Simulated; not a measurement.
Ga2O3: Lu on a Ga site

All numbers are calculated (PBEsol, no spin polarisation, no spin-orbit coupling; PAW set soft_2, 420 eV, k-mesh 2×2×2 shifted by half a step), not measured.

The relaxed host crystal (Kohn–Sham gap 2.22 eV):

```
Ga O
1.0
     6.13871   -1.52366    0.00364
     6.13871    1.52366    0.00364
    -1.38044    0.00000    5.64415
Ga O
4 6
Direct
  0.34127 0.34127 0.68542
  0.65873 0.65873 0.31458
  0.90948 0.90948 0.20461
  0.09052 0.09052 0.79539
  0.50377 0.50377 0.74407
  0.49623 0.49623 0.25593
  0.82678 0.82678 0.43723
  0.17322 0.17322 0.56277
  0.16527 0.16527 0.10959
  0.83473 0.83473 0.89041
```

Supercell of 40 atoms, rows of the matrix [[0,-1,-1],[-2,1,0],[-2,2,-1]] times the cell vectors; Lu on a Ga site at (0.341, 0.341, 0.685) in fractions of the cell above. Atoms are relaxed at the host's cell.

Distances from the Lu atom (Å), by shell of the perfect crystal:

```
shell      perfect crystal    relaxed, charge 0
  3 O                 1.95  2.11 (2.10 to 2.12)
  3 O  2.06 (2.02 to 2.08)  2.24 (2.22 to 2.25)
 2 Ga                 3.05                 3.10
 2 Ga                 3.11  3.23 (3.22 to 3.23)
```

| charge | gap of the cell on the mesh (eV) | carriers |
| --- | --- | --- |
| 0 | 3.31 | none in the bands |

On this mesh the host's own supercell has a gap of 3.17 eV.

Formation energy of the neutral defect: -3.49 eV, taking atoms from and to the elements' standard states (no corrections for gases), so it belongs to those chemical potentials alone.

A negative value doesn't mean that the atoms enter by themselves: with the elements as reservoirs, compounds of them would form first.

Caveats: semilocal functionals make gaps too small, which shifts levels too; small supercell, so energies and levels can be off by tenths of an eV; only one start was made, so other minima are possible.

Cost: 4 of the runs behind this (inputs of 10 to 40 atoms) took 5.8 to 79 s of wall time each, on 8 threads of Arm Neoverse V2. Of these: PBEsol single point (40 atoms), 5.8 s; PBEsol cell relaxation (10 atoms), 15 s; PBEsol relaxation (40 atoms), 79 s. Launch command: `dft run input.yaml --threads 8 --pin off --max-ram 16384MiB --backend cpu --events-out ev --progress --plain --runs-dir out`. The times give a sense of scale, and aren't a controlled comparison. The machines were shared, and the program was a development build.
